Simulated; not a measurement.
## Ti3Si: the effect of target pressure

The system is Ti3Si.

```
CELL_PARAMETERS angstrom
0.00000 3.14436 3.14436
3.14436 0.00000 3.14436
3.14436 3.14436 0.00000
ATOMIC_POSITIONS crystal
Ti 0.00000 0.00000 0.00000
Ti 0.25000 0.25000 0.25000
Ti 0.75000 0.75000 0.75000
Si 0.50000 0.50000 0.50000
```

The cell comes from a database or a generator and needn't be the stable form of this composition.

Alike in all runs:

- Program: an electronic-structure code
- Task: relaxation of cell and atoms
- Functional: PBEsol
- Potentials or basis: built-in PAW
- Cutoff: 420 eV (not typed: the program's choice for these potentials)
- k mesh: 7 × 7 × 7
- Occupations: fermi-dirac, width 0.05 eV
- Spin: no spin polarisation

Each run relaxes the cell or the atoms first.

| target pressure | relaxed volume (Å³/atom) |
| --- | --- |
| 0 GPa | ? |
| 2 GPa | 14.77 |
| 5 GPa | 14.48 |
| 10 GPa | 14.07 |
| 20 GPa | 13.36 |
| 30 GPa | 12.80 |

Problem. What does the run with target pressure 0 GPa give?

Solution. Relaxed volume 14.97 Å³/atom.

Worked out: In Murnaghan's law V^(-B') rises as a straight line in P. The other rows fit best with B' = 3.5, V0 = 14.97 Å³/atom and B0 = 144 GPa, which gives 14.97 Å³/atom at 0 GPa, against the run's 14.97.

Caveats: the plane-wave basis is chosen anew once the cell has moved, so the energies of steps on either side of that aren't comparable; the PAW data sets come from PBE, with cores solved anew for the run's functional, which leaves a small shift of forces and pressure; the volume moved by over 15 % (some runs).

Run times: 6 timed runs behind this (PBEsol cell relaxation; inputs of 4 atoms) needed 2.9 to 3.9 s of wall time each (median 3.4 s), on 2 threads of Intel Xeon 6975P-C (Granite Rapids). Launch command: `dft run input.yaml --threads 2 --pin off --max-ram 5632MiB --backend cpu --events-out ev --progress --plain --runs-dir out`. The hosts were shared, and the program was a development build.
